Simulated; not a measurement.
**Calculated electric field gradients for BaAl2Te4**

The cell is a structure deposited in the COD whose atoms were relaxed with PBE, the cell held.

Space group P4/nbm:1 (No. 125); a = 8.5160, c = 6.7130 Å.

```csv
site,Wyckoff,site symmetry,x,y,z
Ba,2a,422,0.0000,0.0000,0.0000
Al3,2c,-42m,0.5000,0.0000,0.0000
Al5,2d,-42m,0.5000,0.0000,0.5000
Te,8m,..m,0.6700,0.8300,0.7485
```

One atom of each set is listed.

Method: Kohn–Sham DFT, PBE, plane waves and PAW, scalar-relativistic, 420 eV cutoff, Γ-centred 4×4×4 k-points, Fermi–Dirac smearing 0.02 eV.

Conventions: |V_zz| ≥ |V_yy| ≥ |V_xx|, η = (V_xx − V_yy)/V_zz, C_Q = eQV_zz/h. ν_Q = 3|C_Q|/[2I(2I − 1)].

¹³⁵Ba: I = 3/2, Q = 153.0 mb; ²⁷Al: I = 5/2, Q = 146.6 mb. Quadrupole moments are those of Pyykkö's year-2017 table.

Question: What field gradients does the calculation give at each kind of site?

Answer: 

```csv
site,atoms,first shell,C_Q (MHz),η,ν_Q (MHz)
Ba,2,"8 Te at 3.58 Å, 4 Al at 4.26 Å",15.8,0.00,7.91
Al3,2,4 Te at 2.65 Å,-0.910,0.00,0.137
Al5,2,4 Te at 2.64 Å,-0.785,0.00,0.118
```

An axis of threefold or higher order runs through Ba, Al3 and Al5, so V_zz lies along it and η is zero.

Te has no stable isotope with a ground-state quadrupole moment in the table, so these sites are left out.

Without spin–orbit coupling the gradients at and beside Te can be off by some per cent, at some sites by more.

The relaxation (4 steps) took 3.6 min of wall time (3.7 min of CPU time) and 1.1 GiB at its peak, on 1 thread of Arm Neoverse V1 (aarch64; 8 cores open to the job, memory cap 3.0 GiB, no GPU), a shared host with a load of 0.9 a core.
